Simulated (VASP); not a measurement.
The system is TiAu.

```
CELL_PARAMETERS angstrom
2.98648 0.00000 0.00000
-1.49324 2.58636 0.00000
0.00000 0.00000 4.55402
ATOMIC_POSITIONS crystal
Au 0.33333 0.66667 0.50000
Ti 0.00000 0.00000 0.00000
```

Measurements of this composition are mostly on another form, of space group No. 51.

```yaml
Program: VASP 6.6.1
Task: relaxation of cell and atoms
Functional: SCAN
Dispersion: D3
Potentials_or_basis: VASP PAW PBE potentials, release 64 (Au, Ti_sv)
Cutoff: 600 eV
k_mesh: 10 × 10 × 6
Occupations: fermi-dirac, width 0.05 eV
Spin: no spin polarisation
```

At the start: pressure -7.9 GPa; volume 17.59 Å³/atom.

Problem. How do energy, volume and symmetry change on relaxing?

Solution. Over 10 steps the energy falls by 51.5 meV/atom and the volume is 17.35 Å³/atom (-1.3 %); space group P-6m2 (No. 187, to 0.05 Å).

Step by step:
```csv
step,energy change (eV),largest force (eV/Å),pressure (GPa),volume (Å³)
1,0.0000,0.0000,-7.90,35.18
2,0.0267,0.0000,14.59,30.93
3,-0.0640,0.0000,1.08,33.09
4,-0.0638,0.0000,0.53,33.19
5,-0.0719,0.0000,0.60,33.31
6,-0.0892,0.0000,1.01,33.63
7,-0.0912,0.0000,1.41,33.76
8,-0.0933,0.0000,1.80,33.88
9,-0.0993,0.0000,2.49,34.07
10,-0.1031,0.0000,0.04,34.70
```

Final structure:
```
CELL_PARAMETERS angstrom
3.16273 0.00000 0.00000
-1.58136 2.73900 0.00000
0.00000 0.00000 4.00591
ATOMIC_POSITIONS crystal
Au 0.33333 0.66667 0.50000
Ti 0.00000 0.00000 0.00000
```

Caveat: the PAW data sets were made with another functional, which shifts forces and pressure a little; pairwise dispersion overbinds metals, which lowers pressure and volume.

Run time: the SCAN+D3 cell relaxation behind this (2 atoms in its input) needed 13 min of wall time on one MPI rank of Intel Xeon Platinum 8375C (Ice Lake). Command: `mpirun -np 1 vasp_std > vasp.out`. The host was shared with other jobs, which can slow a run.
